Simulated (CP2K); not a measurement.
TlCl, 2 atoms in the cell. The structure is cubic, space group Pm-3m (No. 221). The conventional cell has a = 3.834 Å, b = 3.834 Å, c = 3.834 Å, α = 90.00°, β = 90.00°, γ = 90.00°. Tl (site symmetry m-3m) has 8 Cl at 3.32 Å as nearest neighbours. Cl (site symmetry m-3m) is surrounded by 8 Tl at 3.32 Å. 

| Item | Value |
| --- | --- |
| Program | CP2K 2026.2 |
| Task | band structure |
| Functional | PBE |
| Potentials or basis | POTENTIAL_UZH Tl GTH-PBE-q13, Cl GTH-PBE-q7; TZVP-MOLOPT-PBE-GTH basis |
| Density cutoff | 6123 eV |
| k mesh | 7 × 7 × 7 |
| Occupations | fermi-dirac, width 0.0259 eV |
| Spin | no spin polarisation |
| SCF solver | diagonalisation with k points |
| Quickstep method | GPW |
| EPS_DEFAULT | 1.0E-9 |
| EPS_SCF | 1.0E-6 |
| MAX_SCF | 100 |
| SCF_GUESS | ATOMIC |
| k points reduced by the point group | yes |
| Mesh centred on Gamma | yes |
| CHOLESKY | OFF |
| EPS_EIGVAL | 1.0E-7 |
| MIXING METHOD | BROYDEN_MIXING |
| MIXING ALPHA | 0.4 |
| NBUFFER | 8 |
| NGRIDS | 4 |
| Basis sets | Tl TZVP-MOLOPT-PBE-GTH-q13, Cl TZVP-MOLOPT-PBE-GTH-q7 |
| Potentials | Tl GTH-PBE-q13 of POTENTIAL_UZH, Cl GTH-PBE-q7 of POTENTIAL_UZH |
| ADDED_MOS | [10] |
| Points a segment of the path (NPOINTS) | 10 |
| Bands added on the path | 2 |
| REL_CUTOFF (Ry) | 60 Ry |
| MIXING BETA (1/bohr) | 1.5 1/bohr |
| CUTOFF of the grids | 450 Ry |

Potentials or basis: POTENTIAL_UZH Tl GTH-PBE-q13, Cl GTH-PBE-q7; TZVP-MOLOPT-PBE-GTH basis.

The run is started by

```console
$ OMP_NUM_THREADS=2 cp2k.psmp -i tlcl_bands.inp -o tlcl_bands.out
```

Hardware: 2 threads of Arm Neoverse V2, with other jobs on the host.

Estimate the wall time of this run.

It took 17 s on 2 threads of Arm Neoverse V2 (shared host), peak memory 0.31 GiB. Counts: scf iterations 15, k points 20, basis 51, bands 20, force evaluations 1.
